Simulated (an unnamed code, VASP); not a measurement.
# EuO: VASP beside the unnamed code

INCAR

```
SYSTEM = EuO
PREC = Accurate
ENCUT = 520
EDIFF = 1E-7
ISMEAR = -1
SIGMA = 0.05
LREAL = .FALSE.
LASPH = .TRUE.
NELM = 150
ALGO = Normal
ISIF = 2
LWAVE = .FALSE.
LCHARG = .FALSE.
ISPIN = 2
MAGMOM = 7 0
LORBIT = 11
LMAXMIX = 6
GGA = PE
NBANDS = 22
```

KPOINTS

```
Automatic mesh
0
G
  9 9 9
  0 0 0
```

The input POSCAR:

```
EuO
1.0
    0.0000000000      2.5889832779      2.5889832779
    2.5889832779      0.0000000000      2.5889832779
    2.5889832779      2.5889832779      0.0000000000
Eu O
1 1
Direct
    0.0000000000      0.0000000000      0.0000000000
    0.5000000000      0.5000000000      0.5000000000
```

Contents of input.yaml:

```yaml
crystal:
  lattice:
    - [0.0, 2.5889832779, 2.5889832779]
    - [2.5889832779, 0.0, 2.5889832779]
    - [2.5889832779, 2.5889832779, 0.0]
  atoms:
    - { symbol: Eu, position: [0.0, 0.0, 0.0], spin: 7.0 }
    - { symbol: O, position: [0.5, 0.5, 0.5] }
hamiltonian:
  xc: pbe
  pseudopotentials: { kind: paw }
magnetization:
  spin_polarized: true
kpoints:
  mp_grid: { grid: [9, 9, 9] }
scf:
  occupations: { method: fermi_dirac, width: 0.05 }
output:
  forces: true
  stress: true
  eigenvalues: true
```

Change from the starting cell: volume scaled by 1.02.

Alike in both runs: task single point; functional PBE; k mesh 9 × 9 × 9; occupations fermi-dirac, width 0.05 eV; collinear spin, ferromagnetic start.

|  | VASP | unnamed code |
| --- | --- | --- |
| version | VASP 6.6.1 | unnamed code |
| potentials or method | VASP PAW PBE potentials, release 64 (Eu, O) | unnamed-code PAW |
| plane-wave cutoff (eV) | 520 | 420 |
| valence electrons in the cell | 23 | 23 |

The unnamed code gave:

```
gap on the k mesh at the Fermi level (eV)                     : none
pressure (GPa)                                                : -5.6
net moment per atom (μB)                                      : 3.49
size of the moment on the site where the two differ most (μB) : 6.63
```

Task: Which values does VASP return?

Result: gap on the k mesh at the Fermi level (eV): none; pressure (GPa): -5.9; net moment per atom (μB): 3.49; size of the moment on the site where the two differ most (μB): 6.59.

Site moments also hang on the region over which each program counts them. A gap of «none» marks a metal or a gap that the smearing closes. The functional is the same, so the differences come from potentials, cutoffs and numerics.

Caveats: spin-orbit coupling is left out, which moves the levels of the heavy elements; a cell with one magnetic atom can't hold antiferromagnetic order, which such compounds often take; without U or exact exchange the f levels are misplaced, which can close gaps and shift moments and volumes; the pressure holds a Pulay correction of +0.4 GPa for the finite cutoff (unnamed code). The state reached can hang on the start; a lower one may exist.

Run times:

- unnamed code: 4.3 s of wall time on 1 thread of an Intel Xeon at 2.3 GHz, started by `dft run input.yaml --threads 1 --pin off --max-ram 3584MiB --backend cpu --events-out ev --progress --plain --runs-dir out`.

Each run was timed once on a shared host, so it is rough. A run may also have computed things that aren't shown. The unnamed code was a development build.
